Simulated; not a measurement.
# SnO (P4/nmm): further runs, part 2 of 2

Earlier steps stand in the parts before.

**3. Relaxation of cell and atoms, PBEsol+D4**

input.yaml

```yaml
crystal:
  lattice:
    - [3.81369522, 0.0, 0.0]
    - [0.0, 3.81369522, 0.0]
    - [0.0, 0.0, 4.8869133]
  atoms:
    - { symbol: Sn, position: [0.5, 0.0, 0.76462614] }
    - { symbol: Sn, position: [0.0, 0.5, 0.23537386] }
    - { symbol: O, position: [0.0, 0.0, 0.0] }
    - { symbol: O, position: [0.5, 0.5, 0.0] }
hamiltonian:
  xc: pbesol
  pseudopotentials: { kind: paw }
  dispersion: d4
kpoints:
  mp_grid: { grid: [7, 7, 6] }
scf:
  occupations: { method: fermi_dirac, width: 0.05 }
output:
  forces: true
  stress: true
relax:
  f_tol: 0.01
  max_steps: 40
  cell: { stress_tol: 0.05 }
```

Potentials or basis: built-in PAW.

Launch:

```bash
$ dft run input.yaml --threads 2 --pin off --max-ram 5632MiB --backend cpu --events-out ev --progress --plain --runs-dir out
```

The program printed:

```text
Warning: RAYON_NUM_THREADS=2 ignored (pool sized by the plan → 2); use --threads N
Engine: dft, x86_64-unknown-linux-gnu
Pseudopotentials: kind: paw
Pseudopotential: Sn, paw, valence charge 14, recommended cutoff 420 eV (normal), Sn.paw
Pseudopotential: O, paw, valence charge 6, recommended cutoff 420 eV (normal), O.paw
Functional definition: PBEsol
  exchange = pbesol_x
  correlation = pbesol_c
Crystal: 4 atoms, lattice volume = 71.077 Å³
Basis set: ecut = 420 eV, 1409 PW (Γ), exchange–correlation on 54×54×72 points (8 copies of the dense FFT grid, shifted against one another)
Bands: 24, of which v1, the nominal top of the filled ones, is band 20 counted from 1 (19 counted from 0)
Symmetry: 16 space group operations
Space group: P4/nmm (ITA 129), of the structure as read, at distance tolerance 4.1e-5 Å
k-points: 40 of 294
Non-local potential: Sn, projectors of the file, l = 0: 2, l = 1: 2, l = 2: 2, l = 3: 2
Non-local potential: O, projectors of the file, l = 0: 2, l = 1: 2, l = 2: 1
PAW form: soft (Blöchl's): semilocal exchange-correlation on the pseudo side does not see the compensation charge
PAW frozen core: Sn, regenerated for the run's functional, and the local potential with it (the file was generated under x = pbe(κ = 0.804, μ = 0.2195149727645171), c = pbe(β = 0.06672455060314922))
PAW frozen core: O, regenerated for the run's functional, and the local potential with it (the file was generated under x = pbe(κ = 0.804, μ = 0.2195149727645171), c = pbe(β = 0.06672455060314922))
PAW one-centre angular grid: Sn, 590 points (default); XC on 64 Gauss nodes
PAW one-centre angular grid: O, 110 points (default); XC on 64 Gauss nodes
Initial density: superposition of atomic densities (neutral atoms: chi_scale 0, normalization atom), corrected by the library's trained network
Initial wavefunctions: pseudopotential atomic-orbital guess
Functional: x = pbesol(κ = 0.804, μ = 0.12345679012345678), c = pbesol(β = 0.046)
SCF iter   1: F=—  HF=-13022.055909 eV  |F-HF|=—  |Δ(HF+E_count)|=         —  Δρ=1.32e-2  dr2=1.02e-1  ethr=1.77e-3  ⟨swp⟩=6.0  Hψ=4393  notcnv=0
preconditioner: auto → Resta (q_TF=auto, 2.479 Å⁻¹)  ε∞=3.4  [insulator: Δε(μ)=0.280 eV  Ē_g=17.936 eV  σ=0.050 eV  W_gap=0.88  n_scr=18 (ndim 8)  ℏωp=27.9 eV  f_vac=0.021  D(μ)=0.06/eV (n_scr^D=0)  ε∞_Penn≈3.4]
SCF iter   2: F=—  HF=-13022.034268 eV  |F-HF|=—  |Δ(HF+E_count)|=   2.16e-2  Δρ=4.39e-3  dr2=1.31e-2  ethr=2.55e-4  ⟨swp⟩=2.2  Hψ=1793  notcnv=0
SCF iter   3: F=—  HF=-13022.031490 eV  |F-HF|=—  |Δ(HF+E_count)|=   2.78e-3  Δρ=1.03e-3  dr2=8.21e-4  ethr=3.29e-5  ⟨swp⟩=2.0  Hψ=1380  notcnv=0
SCF iter   4: F=—  HF=-13022.031437 eV  |F-HF|=—  |Δ(HF+E_count)|=   5.29e-5  Δρ=2.51e-4  dr2=4.58e-5  ethr=2.05e-6  ⟨swp⟩=2.0  Hψ=1734  notcnv=0
SCF iter   5: F=—  HF=-13022.031445 eV  |F-HF|=—  |Δ(HF+E_count)|=   7.60e-6  Δρ=5.04e-5  dr2=2.79e-6  ethr=1.15e-7  ⟨swp⟩=2.0  Hψ=1252  notcnv=0
SCF iter   6: F=—  HF=-13022.031446 eV  |F-HF|=—  |Δ(HF+E_count)|=   1.41e-6  Δρ=1.73e-5  dr2=2.07e-7  ethr=6.98e-9  ⟨swp⟩=2.6  Hψ=1680  notcnv=0
SCF iter   7: F=-13022.031446 eV  HF=-13022.031446 eV  |F-HF|=4.17e-9  |Δ(HF+E_count)|=   1.41e-7  Δρ=5.22e-6  dr2=2.01e-8  ethr=2.50e-10  ⟨swp⟩=5.0  Hψ=3504  notcnv=0
SCF 1 converged in 7 iterations: F = -13022.031446 eV  dr2 = 2.01e-8
relax step   1: F+E_penalty+E_count = -13022.03144635 eV  Δ(F+E_penalty+E_count) = +0.000e0 eV  max|allowed force component| = 7.759e-2 eV/Å  Δτ_max = 0.0000 Å  P = -1.865 GPa  Ω = 71.077 Å³  (7 SCF iters, dr2 threshold 1.00e-7 eV, accepted)
Crystal: 4 atoms, lattice volume = 65.501 Å³
Basis set: ecut = 420 eV, 1239 PW (Γ), exchange–correlation on 54×54×72 points (8 copies of the dense FFT grid, shifted against one another)
Initial density: handed on by an earlier stage of this run
Initial wavefunctions: those handed on with the density
iter 1 solved again at ethr=1.25e-4 eV; its pass at ethr=3.10e-3 eV (dr2=4.99e-2 eV) is discarded
SCF iter   1: F=—  HF=-13022.086950 eV  |F-HF|=—  |Δ(HF+E_count)|=         —  Δρ=8.96e-3  dr2=5.20e-2  ethr=1.25e-4  ⟨swp⟩=2.0  Hψ=5830  notcnv=0
preconditioner: auto → Kerker (q_TF=auto, 2.513 Å⁻¹)  [metal: Δε(μ)=0.073 eV  Ē_g=18.066 eV  σ=0.050 eV  W_gap=0.34  n_scr=18 (ndim 8)  ℏωp=29.0 eV  f_vac=0.004  D(μ)=0.39/eV (n_scr^D=0)]
SCF iter   2: F=—  HF=-13022.076875 eV  |F-HF|=—  |Δ(HF+E_count)|=   1.01e-2  Δρ=4.64e-3  dr2=1.67e-2  ethr=1.25e-4  ⟨swp⟩=2.2  Hψ=1285  notcnv=0
SCF iter   3: F=—  HF=-13022.072612 eV  |F-HF|=—  |Δ(HF+E_count)|=   4.26e-3  Δρ=1.50e-3  dr2=2.96e-3  ethr=4.17e-5  ⟨swp⟩=2.9  Hψ=1820  notcnv=0
SCF iter   4: F=—  HF=-13022.072000 eV  |F-HF|=—  |Δ(HF+E_count)|=   6.12e-4  Δρ=6.97e-4  dr2=4.16e-4  ethr=7.41e-6  ⟨swp⟩=2.2  Hψ=1253  notcnv=0
SCF iter   5: F=—  HF=-13022.071896 eV  |F-HF|=—  |Δ(HF+E_count)|=   1.04e-4  Δρ=2.46e-4  dr2=6.30e-5  ethr=1.04e-6  ⟨swp⟩=2.0  Hψ=1304  notcnv=0
[... 73 lines left out ...]
relax step   8: F+E_penalty+E_count = -13022.07384177 eV  Δ(F+E_penalty+E_count) = -1.764e-3 eV  max|allowed force component| = 1.233e-3 eV/Å  Δτ_max = 0.0059 Å  P = -0.004 GPa  Ω = 65.968 Å³  energy of the carried Pulay correction = +1.334e-3 eV  (6 SCF iters, dr2 threshold 2.70e-7 eV, accepted)
iter 1 solved again at ethr=8.66e-8 eV; its pass at ethr=3.10e-3 eV (dr2=3.47e-5 eV) is discarded
SCF iter   1: F=—  HF=-13022.072676 eV  |F-HF|=—  |Δ(HF+E_count)|=         —  Δρ=4.52e-5  dr2=2.35e-7  ethr=8.66e-8  ⟨swp⟩=3.3  Hψ=6936  notcnv=0
preconditioner: auto → Kerker (q_TF=auto, 2.510 Å⁻¹)  [metal: Δε(μ)=0.038 eV  Ē_g=18.158 eV  σ=0.050 eV  W_gap=0.19  n_scr=18 (ndim 8)  ℏωp=28.9 eV  f_vac=0.004  D(μ)=0.37/eV (n_scr^D=0)]
SCF iter   2: F=—  HF=-13022.072640 eV  |F-HF|=—  |Δ(HF+E_count)|=   3.63e-5  Δρ=2.23e-5  dr2=6.71e-8  ethr=5.89e-10  ⟨swp⟩=2.2  Hψ=1650  notcnv=0
SCF iter   3: F=—  HF=-13022.072640 eV  |F-HF|=—  |Δ(HF+E_count)|=   6.74e-8  Δρ=9.38e-6  dr2=1.27e-8  ethr=1.68e-10  ⟨swp⟩=1.8  Hψ=1062  notcnv=0
SCF iter   4: F=—  HF=-13022.072640 eV  |F-HF|=—  |Δ(HF+E_count)|=   1.43e-8  Δρ=9.70e-7  dr2=1.65e-9  ethr=3.18e-11  ⟨swp⟩=2.2  Hψ=1287  notcnv=0
SCF iter   5: F=—  HF=-13022.072640 eV  |F-HF|=—  |Δ(HF+E_count)|=  2.38e-10  Δρ=2.93e-7  dr2=1.17e-10  ethr=4.11e-12  ⟨swp⟩=2.6  Hψ=1323  notcnv=0
SCF iter   6: F=-13022.072640 eV  HF=-13022.072640 eV  |F-HF|=1.82e-12  |Δ(HF+E_count)|=  2.36e-11  Δρ=1.26e-7  dr2=8.61e-12  ethr=1.00e-12  ⟨swp⟩=5.0  Hψ=3752  notcnv=0
SCF 9 converged in 6 iterations: F = -13022.072640 eV  dr2 = 8.61e-12
relax step   9: F+E_penalty+E_count = -13022.07263990 eV  Δ(F+E_penalty+E_count) = +1.202e-3 eV  max|allowed force component| = 1.687e-3 eV/Å  Δτ_max = 0.0000 Å  P = -0.021 GPa  Ω = 65.968 Å³  stress off target by 4.35e-2 GPa  SCF on the basis re-selected at this cell (its energy is not comparable with the rows above)  (6 SCF iters)
basis re-selected at this cell: Δ(F+E_penalty+E_count) = +1.202e-3 eV, ΔP = -0.017 GPa vs the last step (what re-selecting the basis moved, of the pressure what is left beyond the Pulay correction that the steps carried, after the strain that the cell walked since its last selection, with what the two solves' SCF thresholds leave and, on support functions, any second-order correction that the steps lacked; it is no measure of the basis error at this ecutwfc). This SCF's stress stands 4.35e-2 GPa from its target on what of the cell is left free (relax.cell.stress_tol is 5.00e-2 GPa) and its largest allowed force component is 1.69e-3 eV/Å (relax.f_tol is 1.00e-2 eV/Å): within both
SCF converged after 6 iterations
Free energy (F): -13022.072640 eV
Harris-Foulkes:  -13022.072640 eV  (|F-HF|=1.82e-12)
Internal energy: -13022.069655 eV  (E = F + TS)
E sigma→0 (E₀):  -13022.071147 eV
Entropy (-TS):   -0.002985 eV (-0.746 meV/atom)
Fermi energy:    10.728187 eV
--- Per-component energies (eV) ---
  E_band       = -156.960235
  E_kinetic    = 724.989966
  E_local      = -2454.691933  (includes V_loc(G=0)·N_el)
  E_nonlocal   = 36.561853
  E_hartree    = 1349.827381
  E_xc         = -904.707506
  E_vxc        = -381.502900  (∫ρ·V_xc dr)
  E_paw        = -8435.837287  (= ΣΔE_a)
  E_vpaw       = -781.976741  (= ΣTr[D̂ρ^β])
  E_aug_tail   = 0.004842  (compensation charges beyond the density's cutoff)
  E_ewald      = -3338.193074
  E_disp       = -0.664152  (pairwise vdW)
  E_core_change = 0.640255  (= ΣΔE_core)
  E_smearing   = -0.002985  (= −TS)
  E_closure    = 0.000000  (closes the sum)
  Σ components = -13022.072640   (vs F -13022.072640, Δ=0.00e0)
--- Forces (eV/Å), atoms counted from 1 ---
  atom   1  Sn     0.00000000     0.00000000    -0.00168693
  atom   2  Sn     0.00000000     0.00000000     0.00168693
  atom   3  O      0.00000000     0.00000000     0.00000000
  atom   4  O      0.00000000     0.00000000    -0.00000000
  max |Σ_I F_I| component: 0.00e0 eV/Å
--- Stress (GPa, compression-positive) ---
       -0.009846       0.000000       0.000000
        0.000000      -0.009846       0.000000
        0.000000       0.000000      -0.043459
  P = ⅓ Tr σ = -0.0210 GPa (-0.210 kbar)
--- Relaxed structure (7 steps of the walk, 7 accepted, 2 SCFs on fresh bases) ---
  F+E_penalty+E_count = -13022.07263990 eV   max|allowed force component| = 1.687e-3 eV/Å   (the final SCF, on the basis selected at the relaxed cell)
  cell:  # Å, volume = 65.9675 Å³
    - [3.7815738061414033, -1.0195584141110204e-33, 0.0]
    - [-1.196872920912937e-33, 3.7815738061414033, 0.0]
    - [0.0, 0.0, 4.613015947854891]
  atoms:
    - { symbol: Sn, position: [0.5, -4.438508500383421e-37, 0.7496724134001619] }
    - { symbol: Sn, position: [-6.115278378305816e-36, 0.5, 0.250327586599838] }
    - { symbol: O, position: [4.931676111536936e-36, 1.4795028334610809e-37, 4.926243382472214e-35] }
    - { symbol: O, position: [0.5, 0.5, 9.852486764944426e-36] }
```

It took 12 s on 2 threads of Intel Xeon Platinum 8488C (Sapphire Rapids), shared host; peak memory 0.45 GiB.

What came out:

```
Free energy                            : -13022.0726 eV
Relaxed volume                         : 16.49 Å³/atom
Relaxed cell                           : a = 3.782 Å, b = 3.782 Å, c = 4.613 Å, α = 90.00°, β = 90.00°, γ = 90.00°
Space group after relaxing (to 0.05 Å) : P4/nmm (No. 129)
Energy gained by relaxing              : 10.3 meV/atom
Ionic steps                            : 9
Pressure after relaxing                : 0.0 GPa
```

Step by step:
```tsv
step	energy change (eV)	largest force (eV/Å)	volume (Å³)
1	0.0000	0.0776	71.08
2	-0.0404	0.4046	65.50
3	-0.0455	0.2619	66.13
4	-0.0500	0.0014	66.48
5	-0.0506	0.0066	66.38
6	-0.0506	0.0006	66.38
7	-0.0406	0.0025	66.38
8	-0.0424	0.0012	65.97
9	-0.0412	0.0017	65.97
```

Final structure:
```
CELL_PARAMETERS angstrom
3.78157 0.00000 0.00000
0.00000 3.78157 0.00000
0.00000 0.00000 4.61302
ATOMIC_POSITIONS crystal
Sn 0.50000 0.00000 0.74967
Sn 0.00000 0.50000 0.25033
O 0.00000 0.00000 0.00000
O 0.50000 0.50000 0.00000
```

Caveat: the plane-wave basis is chosen anew once the cell has moved, so the energies of steps on either side of that aren't comparable; the pressure holds a Pulay correction of +0.5 GPa for the finite cutoff; the PAW data sets come from PBE, with cores solved anew for the run's functional, which leaves a small shift of forces and pressure.

**4. Relaxation of cell and atoms, RPBE+D3(BJ)**

Edit input.yaml of step 3 so:

```diff
@@ -11,5 +11,5 @@
 hamiltonian:
-  xc: pbesol
+  xc: rpbe
   pseudopotentials: { kind: paw }
-  dispersion: d4
+  dispersion: d3bj
 kpoints:
@@ -21,2 +21,6 @@
   stress: true
+  write_density: true
+  write_potential: true
+  elf: true
+  volumetric_format: npy
 relax:
```

Launch:

```bash
$ dft run input.yaml --threads 2 --pin off --max-ram 5632MiB --backend cpu --events-out ev --progress --plain --runs-dir out
```

Run time: 14 s. Hardware: 2 threads of Intel Xeon Platinum 8488C (Sapphire Rapids), shared host; peak memory 0.45 GiB.

Results (log left out):

| Property | Result |
| --- | --- |
| Free energy | -13208.5384 eV |
| Relaxed volume | 14.07 Å³/atom |
| Relaxed cell | a = 3.666 Å, b = 3.666 Å, c = 4.187 Å, α = 90.00°, β = 90.00°, γ = 90.00° |
| Space group after relaxing (to 0.05 Å) | P4/nmm (No. 129) |
| Energy gained by relaxing | 154.4 meV/atom |
| Ionic steps | 10 |
| Pressure after relaxing | 0.0 GPa |
| Band gap on the k mesh | none (metal or under the smearing width) |

The path:
| step | energy change (eV) | largest force (eV/Å) | volume (Å³) |
| --- | --- | --- | --- |
| 1 | 0.0000 | 0.3074 | 71.08 |
| 2 | -0.3631 | 0.0507 | 64.02 |
| 3 | -0.5443 | 0.9002 | 58.49 |
| 4 | -0.6207 | 0.4738 | 55.50 |
| 5 | -0.6329 | 0.0543 | 56.44 |
| 6 | -0.6328 | 0.0082 | 56.51 |
| 7 | -0.6172 | 0.0117 | 56.51 |
| 8 | -0.6185 | 0.0039 | 56.21 |
| 9 | -0.6184 | 0.0002 | 56.27 |
| 10 | -0.6176 | 0.0003 | 56.27 |

Final structure:
```
Sn O
1.0
     3.66594    0.00000    0.00000
     0.00000    3.66594    0.00000
     0.00000    0.00000    4.18696
Sn O
2 2
Direct
  0.50000 0.00000 0.71887
  0.00000 0.50000 0.28113
  0.00000 0.00000 0.00000
  0.50000 0.50000 0.00000
```

Levels at points of the mesh, in eV from the Fermi level:
| k point | band 18 | band 19 | band 20 | band 21 | band 22 | band 23 |
| --- | --- | --- | --- | --- | --- | --- |
| (0.00, 0.00, 0.00) | -3.37 | -3.37 | 0.30 | 3.53 | 3.88 | 3.88 |
| (0.00, 0.00, -0.50) | -3.39 | -2.43 | -1.31 | 1.71 | 1.71 | 2.27 |

Caveat: the volume moved by over 15 %; the plane-wave basis is chosen anew once the cell has moved, so the energies of steps on either side of that aren't comparable; the pressure holds a Pulay correction of +0.6 GPa for the finite cutoff; pairwise dispersion overbinds metals, which lowers pressure and volume; the PAW data sets come from PBE, with cores solved anew for the run's functional, which leaves a small shift of forces and pressure.

**5. Relaxation of cell and atoms, RPBE+D4**

Edit input.yaml of step 4 so:

```diff
@@ -13,3 +13,3 @@
   pseudopotentials: { kind: paw }
-  dispersion: d3bj
+  dispersion: d4
 kpoints:
@@ -21,6 +21,2 @@
   stress: true
-  write_density: true
-  write_potential: true
-  elf: true
-  volumetric_format: npy
 relax:
```

Launch:

```bash
$ dft run input.yaml --threads 2 --pin off --max-ram 5632MiB --backend cpu --events-out ev --progress --plain --runs-dir out
```

Run time: 11 s. Hardware: 2 threads of Intel Xeon Platinum 8488C (Sapphire Rapids), shared host; peak memory 0.42 GiB.

Results (log left out):

```
Free energy                            : -13206.1139 eV
Relaxed volume                         : 17.25 Å³/atom
Relaxed cell                           : a = 3.843 Å, b = 3.843 Å, c = 4.672 Å, α = 90.00°, β = 90.00°, γ = 90.00°
Space group after relaxing (to 0.05 Å) : P4/nmm (No. 129)
Energy gained by relaxing              : 8.9 meV/atom
Ionic steps                            : 8
Pressure after relaxing                : 0.0 GPa
```

Forces in eV/Å, atoms in the order of the input:
```
Sn   0.000  0.000  0.002
Sn   0.000  0.000 -0.002
O    0.000  0.000  0.000
O    0.000  0.000  0.000
```

Step by step:
| step | energy change (eV) | largest force (eV/Å) | volume (Å³) |
| --- | --- | --- | --- |
| 1 | 0.0000 | 0.5868 | 71.08 |
| 2 | -0.0124 | 0.6172 | 67.10 |
| 3 | -0.0357 | 0.0448 | 69.10 |
| 4 | -0.0374 | 0.0055 | 69.22 |
| 5 | -0.0380 | 0.0068 | 69.24 |
| 6 | -0.0352 | 0.0081 | 69.24 |
| 7 | -0.0361 | 0.0023 | 68.99 |
| 8 | -0.0354 | 0.0022 | 68.99 |

Final structure:
```cif
data_structure
_symmetry_space_group_name_H-M 'P 1'
_symmetry_Int_Tables_number 1
_cell_length_a 3.8426
_cell_length_b 3.8426
_cell_length_c 4.6724
_cell_angle_alpha 90.000
_cell_angle_beta 90.000
_cell_angle_gamma 90.000
_cell_volume 68.99
loop_
_atom_site_label
_atom_site_type_symbol
_atom_site_fract_x
_atom_site_fract_y
_atom_site_fract_z
_atom_site_occupancy
Sn1 Sn 0.50000 0.00000 0.75108 1
Sn2 Sn 0.00000 0.50000 0.24892 1
O1 O 0.00000 0.00000 0.00000 1
O2 O 0.50000 0.50000 0.00000 1
```

Caveat: the plane-wave basis is chosen anew once the cell has moved, so the energies of steps on either side of that aren't comparable; the pressure holds a Pulay correction of +0.4 GPa for the finite cutoff; the PAW data sets come from PBE, with cores solved anew for the run's functional, which leaves a small shift of forces and pressure.

**6. Summary**

| level | pressure (GPa) | relaxed volume (Å³/atom) |
| --- | --- | --- |
| PBEsol+D3(BJ) | 0.0 | 16.20 |
| PBEsol+D4 | 0.0 | 16.49 |
| RPBE+D3(BJ) | 0.0 | 14.07 |
| RPBE+D4 | 0.0 | 17.25 |

Alike in all rows: task relaxation of cell and atoms; potentials or basis built-in PAW; no spin polarisation; cell relaxed; k mesh 7 × 7 × 6; cutoff (eV) 420; smearing fermi-dirac 0.05 eV.

Caveats: the plane-wave basis is chosen anew once the cell has moved, so the energies of steps on either side of that aren't comparable; the PAW data sets come from PBE, with cores solved anew for the run's functional, which leaves a small shift of forces and pressure; the volume moved by over 15 % (some runs); pairwise dispersion overbinds metals, which lowers pressure and volume (some runs).

Absolute energies hang on the potentials; compare differences alone.
